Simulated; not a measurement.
## ThS (rocksalt structure)

Computed with an electronic-structure code (plane waves, PAW, 420 eV cutoff): PBE, scalar-relativistic, no spin polarisation, Γ-centred 10×10×10 mesh, 0.05 eV Gaussian smearing; PAW files: the program's generated set soft_2.

```cif
data_structure
_symmetry_space_group_name_H-M 'Fm-3m'
_symmetry_Int_Tables_number 225
_cell_length_a 5.7147
_cell_length_b 5.7147
_cell_length_c 5.7147
_cell_angle_alpha 90.000
_cell_angle_beta 90.000
_cell_angle_gamma 90.000
_cell_volume 186.63
loop_
_atom_site_label
_atom_site_type_symbol
_atom_site_symmetry_multiplicity
_atom_site_Wyckoff_symbol
_atom_site_fract_x
_atom_site_fract_y
_atom_site_fract_z
_atom_site_occupancy
Th1 Th 4 b 0.50000 0.00000 0.00000 1
S1 S 4 a 0.00000 0.00000 0.00000 1
```

The start was a prototype's sites filled with these elements; the Crystallography Open Database holds the compound in this structure.

The cell is relaxed to zero pressure at this level.

The run used a cell of 2 atoms; the mesh refers to it.

```
Volume                                                : 23.33 Å³/atom
f electrons (orthogonalised atomic orbitals)          : Th 0.72
Formation energy from the elements (0 K, uncorrected) : -1.85 eV/atom
Bulk modulus (Birch–Murnaghan)                        : 119 GPa
Pressure derivative B0′                               : 4.6
```

(1) Estimate the band gap at this level of theory (PBE).

(2) What does PBE give for the Bader charges?

Answers:

(1) zero (metallic).

(2) Th 1.64; S -1.64 e.

A formal count (Th⁴⁺, S²⁻) leaves 2 electrons a formula unit beyond the anions' closed shells. They go into the bands above the anion p states, which fits the metal found.

**What was measured.** A cell as deposited of cubic ThS (space group Fm-3m), temperature not stated, from the Crystallography Open Database (1971), has a = 5.671 Å and 22.80 Å³/atom.

**Against experiment.** PBE gives 5.715 Å and 23.33 Å³/atom, +2.3 % in volume (+0.8 % in length) from the database's cell. PBE usually overestimates volumes by a few per cent. Spin–orbit coupling, left out, also moves the volume of such heavy elements' compounds.

No spin–orbit coupling, a notable omission for heavy elements.

Run times: 8 of the runs behind this (PBE single point; inputs of 2 atoms) needed 1.8 to 14 s of wall time each (median 1.9 s), on 2 threads (processor not recorded). The program was a development build.
